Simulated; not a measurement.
**HgO2: levels along high-symmetry lines**

```
CELL_PARAMETERS angstrom
2.23510 -2.72960 0.00000
2.23510 2.72960 0.00000
-1.11375 0.00000 3.33831
ATOMIC_POSITIONS crystal
Hg 0.00000 0.00000 0.00000
O 0.47600 0.47600 0.28000
O 0.52400 0.52400 0.72000
```

Atom numbers follow the list: Hg1, O2, O3.

Conventional cell: a = 4.470 Å, b = 5.459 Å, c = 3.519 Å, α = 90.00°, β = 108.45°, γ = 90.00°. Hg (atom 1) has 2 O at 2.04 Å as nearest neighbours. O (atom 2) has 1 O at 1.49 Å as nearest neighbours.

The cell comes from COD entry 1541145, which wasn't checked; take it as a given geometry.

No spin–orbit coupling, which matters for the heavy atoms here.

These are results of an electronic-structure code, DFT, PBE, all-electron LAPW, scalar-relativistic, not measurements.

Settings: a Γ-centred 9×9×9 k mesh, Fermi–Dirac smearing of 0.01 eV, basis error target 1 meV/atom, no spin polarisation.

Points in fractions of the reciprocal vectors of this cell: Γ (0, 0, 0), A (0, 0, 0.5), I2 (-0.498, 0.498, 0.5), I (-0.502, -0.498, 0.5), M2 (-0.5, -0.5, 0.5), Y (-0.5, 0.5, 0), L2 (-0.5, 0, 0.5). The path joins them by straight lines in the order Γ–A–I2–I–M2–Γ–Y–L2–Γ; legs that retrace an earlier one aren't tabulated. Energies are in eV from the top of the valence band.

Question: List the levels at Y between -20 and 10 eV.

Answer: -14.79, -9.41, -7.45, -6.60, -6.52, -6.25, -6.22, -6.05, -5.06, -2.30, -0.06, 2.21, 5.35, 5.59, 8.54.

Question: List the levels at M2 between -20 and 10 eV.

Answer: -17.34, -8.72, -7.47, -6.21, -6.12, -6.02, -5.11, -3.37, -3.33, -3.06, -2.14, 2.24, 3.73, 3.77, 7.34.

Question: List the levels at Γ between -20 and 10 eV.

Answer: -14.81, -9.52, -7.47, -7.15, -6.59, -6.21, -5.89, -5.65, -4.64, -2.87, 0.00, 1.42, 5.48, 9.61, 9.88.

Question: What is the band gap?

Answer: 0.31 eV (so small a gap may close at points that the mesh and path miss).

The run behind this (3 atoms in its input) took 2.2 min of wall time on one thread (processor not recorded). The program was a development build.
